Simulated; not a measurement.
Input and command of a plane-wave DFT calculation:

```yaml
crystal:
  lattice:
    - [3.798949, 0.0, 0.0]
    - [0.0, 1.806697, 2.139481]
    - [0.0, -1.806697, 2.139481]
  atoms:
    - { symbol: Ti, position: [0.0, 0.044836, 0.044836] }
    - { symbol: Si, position: [0.5, 0.556664, 0.556664] }
basis:
  ecutwfc: 420
kpoints:
  mp_grid: { grid: [18, 24, 24] }
hamiltonian:
  xc: pbesol
scf:
  occupations: { method: gaussian, width: 0.1 }
output:
  forces: true
  stress: true
  eigenvalues: true
```

```bash
dft run input.yaml --threads 1 --pin off --max-ram 2560MiB --backend cpu --events-out ev --progress --plain --runs-dir out
```

Processor: Intel(R) Xeon(R) Processor @ 2.70GHz, 1 thread, on a host shared with other jobs.

Question: Estimate time, memory and problem size.

Answer: About 41 s on 1 thread of Intel(R) Xeon(R) Processor @ 2.70GHz (shared host), peak memory 0.98 GiB. It solves 12 bands at 1570 k points (the mesh reduced by symmetry) with about 573 plane waves, in 6 SCF iterations.
